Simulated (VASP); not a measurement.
Write the native input for VASP 6.6.1 that does the following.

```
Task                   : single point
Functional             : PBE
Potentials or basis    : VASP PAW PBE potentials, release 64 (Ni, O)
Cutoff                 : 520 eV
k mesh                 : 7 × 4 × 5
Occupations            : fermi-dirac, width 0.05 eV
Spin                   : non-collinear spin, antiferromagnetic start
Starting moments       : [[0.0, 0.0, 1.0], [-0.0, -0.0, -1.0], [0.0, 0.0, 0.0], [0.0, 0.0, 0.0], [0.0, 0.0, 0.0], [0.0, 0.0, 0.0]] μB
Hubbard terms          : Ni d U = 6 eV
Supercell matrix       : [1, 1, 0, -1, 1, 0, 0, 0, 1]
Further INCAR settings : ALGO = Fast; EDIFF = 1e-07
```

The structure of NiO2 lies in POSCAR:

```
NiO2
1.0
    1.3993909325      2.4238161948      0.0000000000
   -4.1981727975      2.4238161948      0.0000000000
    0.0000000000      0.0000000000      4.6182730000
Ni O
2 4
Direct
    0.0000000000      0.0000000000      0.5000000000
    0.5000000000      0.5000000000      0.5000000000
    0.5000000000      0.1666666667      0.2939610000
    0.0000000000      0.6666666667      0.2939610000
    0.5000000000      0.8333333333      0.7060390000
    0.0000000000      0.3333333333      0.7060390000
```

The cell comes from a database or a generator and needn't be the stable form of this composition.

One way to write it, as run:

INCAR

```
PREC = Accurate ; ENCUT = 520
EDIFF = 1E-7 ; ISMEAR = -1
SIGMA = 0.05 ; LREAL = F
LASPH = T ; NELM = 100
ALGO = Fast ; ISIF = 2
LWAVE = F ; LCHARG = F
LNONCOLLINEAR = T ; MAGMOM = 0 0 1 0 0 -1 0 0 0 0 0 0 0 0 0 0 0 0
LORBIT = 11 ; LMAXMIX = 4
LDAU = T ; LDAUTYPE = 2
LDAUL = 2 -1 ; LDAUU = 6 0
LDAUJ = 0 0 ; LDAUPRINT = 1
GGA = PE
```

KPOINTS

```
Automatic mesh
0
Gamma
  7 4 5
```

Potentials or basis: VASP PAW PBE potentials, release 64 (Ni, O).

Command:

```sh
$ cat potpaw_PBE.64/Ni/POTCAR potpaw_PBE.64/O/POTCAR > POTCAR
$ mpirun -np 1 vasp_ncl > vasp.out
```

It gave:

```yaml
Pressure: -4.5 GPa
Largest_force: 0.387 eV/Å
Band_gap_on_the_k_mesh: 1.28 eV
Net_moment: 0.00 μB per cell
Valence_electrons_inside_the_program's_atomic_spheres: Ni 9.63; O 4.91
```

Caveat: an odd mesh through Γ misses points on the zone boundary, where band edges often lie.

Wall time 9.9 min on 1 thread of Intel(R) Xeon(R) Platinum 8488C (Sapphire Rapids), with other jobs on the host, peak memory 0.43 GiB.
